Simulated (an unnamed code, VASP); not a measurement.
**One calculation of BaO, two programs**

The input INCAR:

```
PREC = Accurate
ENCUT = 520
EDIFF = 1E-7
ISMEAR = -1
SIGMA = 0.05
LREAL = False
LASPH = True
NELM = 60
ALGO = Normal
ISIF = 2
LWAVE = False
LCHARG = False
GGA = PS
NBANDS = 15
```

The input KPOINTS:

```
Automatic mesh
0
Gamma
  8 8 8
```

POSCAR

```
BaO
1.0
    0.0000000000      2.7682124513      2.7682124513
    2.7682124513      0.0000000000      2.7682124513
    2.7682124513      2.7682124513      0.0000000000
Ba O
1 1
Direct
    0.0000000000      0.0000000000      0.0000000000
    0.5000000000      0.5000000000      0.5000000000
```

File input.yaml:

```yaml
crystal:
  lattice:
    - [0.0, 2.7682124513, 2.7682124513]
    - [2.7682124513, 0.0, 2.7682124513]
    - [2.7682124513, 2.7682124513, 0.0]
  atoms:
    - { symbol: Ba, position: [0.0, 0.0, 0.0] }
    - { symbol: O, position: [0.5, 0.5, 0.5] }
hamiltonian:
  xc: pbesol
  pseudopotentials: { kind: paw }
kpoints:
  mp_grid: { grid: [8, 8, 8] }
scf:
  occupations: { method: fermi_dirac, width: 0.05 }
output:
  forces: true
  stress: true
  eigenvalues: true
```

Change from the starting cell: volume scaled by 1.02.

Alike in both runs: task single point; functional PBEsol; k mesh 8 × 8 × 8; occupations fermi-dirac, width 0.05 eV; no spin polarisation.

```csv
,VASP,unnamed code
version,VASP 6.6.1,unnamed code
potentials or method,"VASP PAW PBE potentials, release 64 (Ba_sv, O)",unnamed-code PAW
plane-wave cutoff (eV),520,420
valence electrons in the cell,16,16
```

|  | VASP | unnamed code | unnamed code less VASP |
| --- | --- | --- | --- |
| gap on the k mesh at the Fermi level (eV) | 1.86 | 1.93 | +0.067 |
| least direct gap on the mesh (eV) | 1.86 | 1.93 | +0.067 |
| pressure (GPa) | -0.1 | -1.9 | -1.73 |

The functional is the same, so the differences come from potentials, cutoffs and numerics.

Caveats: spin-orbit coupling is left out, which moves the levels of the heavy elements; the PAW data sets were made with another functional, which shifts forces and pressure a little (VASP); the pressure holds a Pulay correction of +0.3 GPa for the finite cutoff (unnamed code); the PAW data sets come from PBE, with cores solved anew for the run's functional, which leaves a small shift of forces and pressure (unnamed code). A k mesh can miss the band edges.

Time and hardware:

|  | VASP | unnamed code |
| --- | --- | --- |
| wall time | not given | 0.69 s |
| run on | 1 core | 2 threads |
| processor | AMD EPYC 7R43 (Zen 3) | AMD EPYC 7R43 (Zen 3) |
| launch command | `mpirun -np 1 vasp_std > vasp.out` | `dft run input.yaml --threads 2 --pin off --max-ram 5632MiB --backend cpu --events-out ev --progress --plain --runs-dir out` |

Each time is that of a single run on a host shared with other jobs, which can slow it. A time includes anything else that the run computed. The unnamed code was a development build.
